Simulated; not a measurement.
**O-17 NMR of the central transition in H2SeO4**

Cell: a Materials Project structure (computed, not necessarily an observed phase), atoms as given.

```
H Se O
1.0
     4.58833    0.00000    0.00000
     0.00000    8.15352    0.00000
     0.00000    0.00000    8.41039
H Se O
8 4 16
Direct
  0.19080 0.27455 0.29481
  0.69080 0.22545 0.70519
  0.80920 0.77455 0.20519
  0.30920 0.72545 0.79481
  0.73477 0.54274 0.49408
  0.23477 0.95726 0.50592
  0.26523 0.04274 0.00592
  0.76523 0.45726 0.99408
  0.18213 0.54041 0.37818
  0.31787 0.45959 0.87818
  0.81787 0.04041 0.12182
  0.68213 0.95959 0.62182
  0.84042 0.14071 0.67303
  0.15958 0.64071 0.82697
  0.65958 0.85929 0.17303
  0.96750 0.12793 0.27420
  0.03250 0.62793 0.22580
  0.53250 0.87207 0.77420
  0.55438 0.13972 0.03637
  0.46750 0.37207 0.72580
  0.44562 0.63972 0.46363
  0.94562 0.86028 0.53637
  0.57572 0.51979 0.01235
  0.05438 0.36028 0.96363
  0.92428 0.48021 0.51235
  0.42428 0.01979 0.48765
  0.07572 0.98021 0.98765
  0.34042 0.35929 0.32697
```

Sites (sets of like atoms) are named by element and the number of their first atom in this list.

Method: Kohn–Sham DFT, PBE, plane waves and PAW, scalar-relativistic, 420 eV cutoff, Γ-centred 5×3×3 k-points, Fermi–Dirac smearing 0.02 eV.

O-17 has I = 5/2 and Q = -25.58 mb (Pyykkö 2018); at 21.1 T its Larmor frequency is ν₀ = 121.8 MHz. Only the quadrupole interaction is simulated: positions count from each site's isotropic chemical shift, and shift anisotropy, dipolar and J coupling are left out.

**Question.** Give C_Q, η, the quadrupolar product P_Q = |C_Q|(1 + η²/3)^½, the second-order isotropic shift and the breadth of the pattern (static powder) for each O site.

**Answer.** 

```csv
site,first shell,C_Q (MHz),η,P_Q (MHz),δ_QIS (ppm),breadth (kHz)
O13,"1 H at 1.01 Å, 1 Se at 1.70 Å, angle 112°",-9.86,0.87,11.0,-49.2,44.8
O16,1 Se at 1.62 Å; also 1 H at 1.58 Å,-11.3,0.14,11.3,-51.8,36.8
O19,1 Se at 1.62 Å; also 1 H at 1.57 Å,-11.3,0.14,11.4,-52.3,37.2
O23,"1 H at 1.02 Å, 1 Se at 1.71 Å, angle 110°",-9.85,0.82,10.9,-48.0,43.5
```

δ_QIS = −(ν_Q²/30ν₀²)[I(I+1) − 3/4](1 + η²/3) × 10⁶ ppm with ν_Q = 3|C_Q|/[2I(2I−1)]; it falls as 1/B₀² in ppm, and the breadth as 1/B₀ in kHz.

At O16 and O19 V_zz points along its bond to Se (within 3°) in each case.

At this cell the principal stresses reach 5 GPa in size with PBE, which can matter for small gradients. The largest force is 0.5 eV/Å, so the atoms aren't at the calculated equilibrium and relaxing them would move these values.

Hardware: 1 thread of Intel Xeon Platinum 8488C (Sapphire Rapids) (x86_64; 64 cores open to the job, memory cap 2.5 GiB, no GPU), a shared host with a load of 0.6 a core. Wall time 61 s, CPU time 60 s, peak memory 0.79 GiB.
